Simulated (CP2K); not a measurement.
# AlNi (Pm-3m) in CP2K: equation of state

How stiff is AlNi in PBE, and what volume does it want? The cell is scaled to several volumes.

Program: CP2K 2026.2. These are calculated values, not measurements. Logs are shortened: lines on timing, memory, paths and dates and some standing lists are left out, and cuts for length are marked.

**1. The structure**

Symmetry: Pm-3m, No. 221, cubic system. The conventional cell has a = 2.881 Å, b = 2.881 Å, c = 2.881 Å, α = 90.00°, β = 90.00°, γ = 90.00°. Ni (site symmetry m-3m) has 8 Al at 2.50 Å as nearest neighbours. Al (site symmetry m-3m) is surrounded by 8 Ni at 2.50 Å.

**2. Single point, PBE, collinear spin, ferromagnetic start, 11.96 Å³/atom**

File alni_eos.inp:

```
&GLOBAL
  PROJECT alni_eos
  RUN_TYPE ENERGY_FORCE
  PRINT_LEVEL LOW
&END GLOBAL
&FORCE_EVAL
  METHOD QS
  STRESS_TENSOR ANALYTICAL
  &DFT
    BASIS_SET_FILE_NAME BASIS_MOLOPT_UZH
    POTENTIAL_FILE_NAME POTENTIAL_UZH
    UKS T
    MULTIPLICITY 2
    &MGRID
      CUTOFF 650
      REL_CUTOFF 60
      NGRIDS 5
    &END MGRID
    &QS
      METHOD GPW
      EPS_DEFAULT 1.0E-10
    &END QS
    &KPOINTS
      SCHEME MONKHORST-PACK 9 9 9
      GAMMA_CENTERED T
      SYMMETRY T
      SYMMETRY_BACKEND SPGLIB
    &END KPOINTS
    &SCF
      SCF_GUESS ATOMIC
      EPS_SCF 1.0E-6
      MAX_SCF 150
      ADDED_MOS 13 14
      CHOLESKY OFF
      EPS_EIGVAL 1.0E-7
      &DIAGONALIZATION ON
        ALGORITHM STANDARD
      &END DIAGONALIZATION
      &MIXING ON
        METHOD BROYDEN_MIXING
        ALPHA 0.2
        BETA 1.5
        NBUFFER 10
      &END MIXING
      &SMEAR ON
        METHOD FERMI_DIRAC
        ELECTRONIC_TEMPERATURE 580.23
      &END SMEAR
    &END SCF
    &XC
      &XC_FUNCTIONAL
        &GGA_X_PBE
        &END GGA_X_PBE
        &GGA_C_PBE
        &END GGA_C_PBE
      &END XC_FUNCTIONAL
    &END XC
    &PRINT
      &KPOINTS ON
      &END KPOINTS
      &MULLIKEN ON
      &END MULLIKEN
      &MO ON
        ENERGIES T
        OCCUPATION_NUMBERS T
        &EACH
          QS_SCF 0
        &END EACH
        ADD_LAST NUMERIC
      &END MO
    &END PRINT
  &END DFT
  &SUBSYS
    &CELL
      A 2.8810000000 0.0000000000 0.0000000000
      B 0.0000000000 2.8810000000 0.0000000000
      C 0.0000000000 0.0000000000 2.8810000000
      PERIODIC XYZ
    &END CELL
    &COORD
      SCALED
      Ni  0.5000000000 0.5000000000 0.5000000000
      Al  0.0000000000 0.0000000000 0.0000000000
    &END COORD
    &KIND Ni
      BASIS_SET TZVP-MOLOPT-PBE-GTH-q18
      POTENTIAL GTH-PBE-q18
      MAGNETIZATION 1.0
    &END KIND
    &KIND Al
      BASIS_SET TZVP-MOLOPT-PBE-GTH-q3
      POTENTIAL GTH-PBE-q3
    &END KIND
    &PRINT
      &ATOMIC_COORDINATES ON
      &END ATOMIC_COORDINATES
      &CELL ON
      &END CELL
    &END PRINT
  &END SUBSYS
  &PRINT
    &FORCES ON
    &END FORCES
    &STRESS_TENSOR ON
    &END STRESS_TENSOR
  &END PRINT
&END FORCE_EVAL
```

Potentials or basis: POTENTIAL_UZH Ni GTH-PBE-q18, Al GTH-PBE-q3; TZVP-MOLOPT-PBE-GTH basis.

Launch:

```console
OMP_NUM_THREADS=1 cp2k.psmp -i alni_eos.inp -o alni_eos.out
```

alni_eos.out:

```text

 CP2K| version string:                                       CP2K version 2026.2
 CP2K| Input file name                                              alni_eos.inp

 GLOBAL| Force Environment number                                              1
 GLOBAL| Basis set file name                                    BASIS_MOLOPT_UZH
 GLOBAL| Potential file name                                       POTENTIAL_UZH
 GLOBAL| MM Potential file name                                     MM_POTENTIAL
 GLOBAL| Coordinate file name                                      __STD_INPUT__
 GLOBAL| Method name                                                        CP2K
 GLOBAL| Project name                                                   alni_eos
 GLOBAL| Run type                                                   ENERGY_FORCE
 GLOBAL| FFT library                                                       FFTW3
[... 6 lines left out ...]
 GLOBAL| Total number of message passing processes                             1
 GLOBAL| Number of threads for this process                                    1
 GLOBAL| CPU model name                          Intel(R) Xeon(R) Platinum 8488C

 CELL| Volume [angstrom^3]:                                            23.912764
 CELL| Vector a [angstrom]:       2.881     0.000     0.000   |a| =     2.881000
 CELL| Vector b [angstrom]:       0.000     2.881     0.000   |b| =     2.881000
 CELL| Vector c [angstrom]:       0.000     0.000     2.881   |c| =     2.881000
 CELL| Angle (b,c), alpha [degree]:                                    90.000000
 CELL| Angle (a,c), beta  [degree]:                                    90.000000
 CELL| Angle (a,b), gamma [degree]:                                    90.000000
 CELL| Numerically orthorhombic:                                             YES
 CELL| Periodicity                                                           XYZ

 CELL_REF| Volume [angstrom^3]:                                        23.912764
 CELL_REF| Vector a [angstrom     2.881     0.000     0.000   |a| =     2.881000
 CELL_REF| Vector b [angstrom     0.000     2.881     0.000   |b| =     2.881000
 CELL_REF| Vector c [angstrom     0.000     0.000     2.881   |c| =     2.881000
 CELL_REF| Angle (b,c), alpha [degree]:                                90.000000
 CELL_REF| Angle (a,c), beta  [degree]:                                90.000000
 CELL_REF| Angle (a,b), gamma [degree]:                                90.000000
 CELL_REF| Numerically orthorhombic:                                         YES
 CELL_REF| Periodicity                                                       XYZ

[... 9 lines left out ...]

  Total number of            - Atomic kinds:                                   2
                             - Atoms:                                          2
                             - Shell sets:                                     2
                             - Shells:                                        18
                             - Primitive Cartesian functions:                 10
                             - Cartesian basis functions:                     59
                             - Spherical basis functions:                     52

[... 129 lines left out ...]
  Electronic density on regular grids:        -20.9999999991        0.0000000009
  Core density on regular grids:               20.9999999988       -0.0000000012
  Total charge density on r-space grids:       -0.0000000002
  Total charge density g-space grids:          -0.0000000002

  Overlap energy of the core charge distribution:               0.00000000000001
  Self energy of the core charge distribution:               -267.23062863477531
  Core Hamiltonian energy:                                     74.43748025430655
  Hartree energy:                                              38.74737023527063
  Exchange-correlation energy:                                -17.87122135816974
  Electronic entropic energy:                                  -0.00024803291604
  Fermi energy:                                                 0.40159000555452

  Total energy:                                              -171.91724753629603
  Total energy (extrapolated to T->0):                       -171.91712351983801

 MO| ALPHA EIGENVALUES AND OCCUPATION NUMBERS FOR K POINT 1
 MO|
 MO|  Index      Eigenvalue [a.u.]        Eigenvalue [eV]             Occupation
 MO|      1              -3.392225             -92.307127               1.000000
 MO|      2              -1.937650             -52.726150               1.000000
 MO|      3              -1.937649             -52.726120               1.000000
 MO|      4              -1.937649             -52.726120               1.000000
 MO|      5               0.244504               6.653282               1.000000
 MO|      6               0.253349               6.893985               1.000000
[... 286 lines left out ...]
 MO|     23               1.595649              43.419812               0.000000
 MO|     24               1.688032              45.933699               0.000000
 MO| Sum:                                                              11.000000
 MO| E(Fermi):            0.401590 a.u.         10.927820 eV
 MO| Band gap:            0.042328 a.u.          1.151796 eV

 MO| ALPHA EIGENVALUES AND OCCUPATION NUMBERS FOR K POINT 6
 MO|
 MO|  Index      Eigenvalue [a.u.]        Eigenvalue [eV]             Occupation
 MO|      1              -3.392263             -92.308172               1.000000
 MO|      2              -1.937684             -52.727063               1.000000
 MO|      3              -1.937499             -52.722034               1.000000
 MO|      4              -1.937496             -52.721953               1.000000
 MO|      5               0.213715               5.815475               1.000000
 MO|      6               0.257057               6.994884               1.000000
[... 106 lines left out ...]
 MO|     23               1.597885              43.480673               0.000000
 MO|     24               1.688250              45.939625               0.000000
 MO| Sum:                                                              10.984405
 MO| E(Fermi):            0.401590 a.u.         10.927820 eV

 [... the levels of further k-points ...]

  Integrated spin density:                                          0.0000010464
  Integrated absolute spin density:                                 0.0000013759

 !-----------------------------------------------------------------------------!
                     Mulliken Population Analysis

 #  Atom  Element  Kind  Atomic population (alpha,beta) Net charge  Spin moment
       1     Ni       1         8.906225     8.906226     0.187549    -0.000001
       2     Al       2         1.593775     1.593773    -0.187549     0.000002
 # Total charge and spin       10.500001    10.499999    -0.000000     0.000001

 !-----------------------------------------------------------------------------!

 ENERGY| Total FORCE_EVAL ( QS ) energy [hartree]           -171.917247201891513

 FORCES| Atomic forces [hartree/bohr]
 FORCES|   Atom     x               y               z               |f|
 FORCES|      1 -1.11630363E-13 -1.00951873E-13 -1.12465990E-13   1.87886182E-13
 FORCES|      2  1.91382928E-12  1.91303932E-12  1.91539919E-12   3.31530029E-12
 FORCES| Sum     1.80219891E-12  1.81208745E-12  1.80293320E-12
 FORCES| Total atomic force                                       3.12764288E-12

 STRESS| Analytical stress tensor [bar]
 STRESS|                        x                   y                   z
 STRESS|      x        2.03762432623E+04   4.99889953069E-06  -6.34177775886E-06
 STRESS|      y        4.99889953069E-06   2.03762547851E+04   1.64222954923E-05
 STRESS|      z       -6.34177775886E-06   1.64222954923E-05   2.03766644492E+04
 STRESS| 1/3 Trace                                             2.03763874989E+04
 STRESS| Determinant                                           8.46021837233E+12

 STRESS| Eigenvectors and eigenvalues of the analytical stress tensor [bar]
 STRESS|                        1                   2                   3
 STRESS| Eigenvalues   2.03762432623E+04   2.03762547851E+04   2.03766644492E+04
 STRESS|      x           0.999999905784      0.000433825762     -0.000015056444
 STRESS|      y          -0.000433825158      0.999999905094      0.000040087040
 STRESS|      z           0.000015073834     -0.000040080504      0.999999999083
```

Run time: 4.3 min. Hardware: 1 thread of Intel Xeon Platinum 8488C (Sapphire Rapids), shared host; peak memory 0.53 GiB.

What came out:

```
Free energy      : -4678.1062 eV
Pressure         : 2.0 GPa
Net moment       : 0.00 μB per cell
Absolute moment  : 0.00 μB per cell
Mulliken charges : Ni +0.19; Al -0.19 e
```

Caveat: Mulliken charges move with the basis; the basis of atomic orbitals isn't converged, which shifts pressures, moduli and gaps.

**3. Single point, PBE, collinear spin, ferromagnetic start, 11.72 Å³/atom (volume scaled by 0.98)**

Changes to alni_eos.inp since step 2:

```diff
@@ -13,2 +13,3 @@
     MULTIPLICITY 2
+    WFN_RESTART_FILE_NAME previous-RESTART.kp
     &MGRID
@@ -29,3 +30,3 @@
     &SCF
-      SCF_GUESS ATOMIC
+      SCF_GUESS RESTART
       EPS_SCF 1.0E-6
@@ -74,5 +75,5 @@
     &CELL
-      A 2.8810000000 0.0000000000 0.0000000000
-      B 0.0000000000 2.8810000000 0.0000000000
-      C 0.0000000000 0.0000000000 2.8810000000
+      A 2.8616638469 0.0000000000 0.0000000000
+      B 0.0000000000 2.8616638469 0.0000000000
+      C 0.0000000000 0.0000000000 2.8616638469
       PERIODIC XYZ
```

Potentials or basis: POTENTIAL_UZH Ni GTH-PBE-q18, Al GTH-PBE-q3; TZVP-MOLOPT-PBE-GTH basis.

Launch:

```console
OMP_NUM_THREADS=1 cp2k.psmp -i alni_eos.inp -o alni_eos.out
```

Run time: 2.7 min. Hardware: 1 thread of Intel Xeon Platinum 8488C (Sapphire Rapids), shared host; peak memory 0.53 GiB.

It converged, with:

```
Free energy      : -4678.0950 eV
Pressure         : 5.5 GPa
Net moment       : 0.00 μB per cell
Absolute moment  : 0.00 μB per cell
Mulliken charges : Ni +0.21; Al -0.21 e
```

Caveat: Mulliken charges move with the basis; the basis of atomic orbitals isn't converged, which shifts pressures, moduli and gaps.

**4. Single point, PBE, collinear spin, ferromagnetic start, 12.20 Å³/atom (volume scaled by 1.02)**

Changes to alni_eos.inp since step 3:

```diff
@@ -75,5 +75,5 @@
     &CELL
-      A 2.8616638469 0.0000000000 0.0000000000
-      B 0.0000000000 2.8616638469 0.0000000000
-      C 0.0000000000 0.0000000000 2.8616638469
+      A 2.9000800262 0.0000000000 0.0000000000
+      B 0.0000000000 2.9000800262 0.0000000000
+      C 0.0000000000 0.0000000000 2.9000800262
       PERIODIC XYZ
```

Launch:

```console
OMP_NUM_THREADS=1 cp2k.psmp -i alni_eos.inp -o alni_eos.out
```

Wall time 2.7 min (1 thread of Intel Xeon Platinum 8488C (Sapphire Rapids), shared host); peak memory 0.52 GiB.

It converged, with:

```yaml
Free_energy: -4678.1075 eV
Pressure: -1.1 GPa
Net_moment: 0.00 μB per cell
Absolute_moment: 0.00 μB per cell
Mulliken_charges: Ni +0.17; Al -0.17 e
```

Caveat: Mulliken charges move with the basis; the basis of atomic orbitals isn't converged, which shifts pressures, moduli and gaps.

**5. Single point, PBE, collinear spin, ferromagnetic start, 11.48 Å³/atom (volume scaled by 0.96)**

Changes to alni_eos.inp since step 4:

```diff
@@ -75,5 +75,5 @@
     &CELL
-      A 2.9000800262 0.0000000000 0.0000000000
-      B 0.0000000000 2.9000800262 0.0000000000
-      C 0.0000000000 0.0000000000 2.9000800262
+      A 2.8420627945 0.0000000000 0.0000000000
+      B 0.0000000000 2.8420627945 0.0000000000
+      C 0.0000000000 0.0000000000 2.8420627945
       PERIODIC XYZ
```

Launch:

```console
OMP_NUM_THREADS=1 cp2k.psmp -i alni_eos.inp -o alni_eos.out
```

Run time: 3.3 min. Hardware: 1 thread of Intel Xeon Platinum 8488C (Sapphire Rapids), shared host; peak memory 0.55 GiB.

The run converged. Its results:

```
Free energy      : -4678.0728 eV
Pressure         : 9.4 GPa
Net moment       : 0.00 μB per cell
Absolute moment  : 0.00 μB per cell
Mulliken charges : Ni +0.23; Al -0.23 e
```

Caveat: Mulliken charges move with the basis; the basis of atomic orbitals isn't converged, which shifts pressures, moduli and gaps.

**6. Single point, PBE, collinear spin, ferromagnetic start, 12.43 Å³/atom (volume scaled by 1.04)**

Changes to alni_eos.inp since step 5:

```diff
@@ -75,5 +75,5 @@
     &CELL
-      A 2.8420627945 0.0000000000 0.0000000000
-      B 0.0000000000 2.8420627945 0.0000000000
-      C 0.0000000000 0.0000000000 2.8420627945
+      A 2.9189122424 0.0000000000 0.0000000000
+      B 0.0000000000 2.9189122424 0.0000000000
+      C 0.0000000000 0.0000000000 2.9189122424
       PERIODIC XYZ
```

Potentials or basis: POTENTIAL_UZH Ni GTH-PBE-q18, Al GTH-PBE-q3; TZVP-MOLOPT-PBE-GTH basis.

Launch:

```console
OMP_NUM_THREADS=1 cp2k.psmp -i alni_eos.inp -o alni_eos.out
```

Run time: 1.9 min. Hardware: 1 thread of Intel Xeon Platinum 8488C (Sapphire Rapids), shared host; peak memory 0.51 GiB.

The run converged. Its results:

- Free energy: -4678.0999 eV
- Pressure: -3.9 GPa
- Net moment: 0.00 μB per cell
- Absolute moment: 0.00 μB per cell
- Mulliken charges: Ni +0.15; Al -0.15 e

Caveat: Mulliken charges move with the basis; the basis of atomic orbitals isn't converged, which shifts pressures, moduli and gaps.

**7. Single point, PBE, collinear spin, ferromagnetic start, 11.24 Å³/atom (volume scaled by 0.94)**

Changes to alni_eos.inp since step 6:

```diff
@@ -75,5 +75,5 @@
     &CELL
-      A 2.9189122424 0.0000000000 0.0000000000
-      B 0.0000000000 2.9189122424 0.0000000000
-      C 0.0000000000 0.0000000000 2.9189122424
+      A 2.8221875792 0.0000000000 0.0000000000
+      B 0.0000000000 2.8221875792 0.0000000000
+      C 0.0000000000 0.0000000000 2.8221875792
       PERIODIC XYZ
```

Launch:

```console
OMP_NUM_THREADS=1 cp2k.psmp -i alni_eos.inp -o alni_eos.out
```

Wall time 3 min (1 thread of Intel Xeon Platinum 8488C (Sapphire Rapids), shared host); peak memory 0.55 GiB.

Results (log left out):

```yaml
Free_energy: -4678.0384 eV
Pressure: 13.7 GPa
Net_moment: 0.00 μB per cell
Absolute_moment: 0.00 μB per cell
Mulliken_charges: Ni +0.25; Al -0.25 e
```

Caveat: Mulliken charges move with the basis; the basis of atomic orbitals isn't converged, which shifts pressures, moduli and gaps.

(Continued in part 2 of 2.)
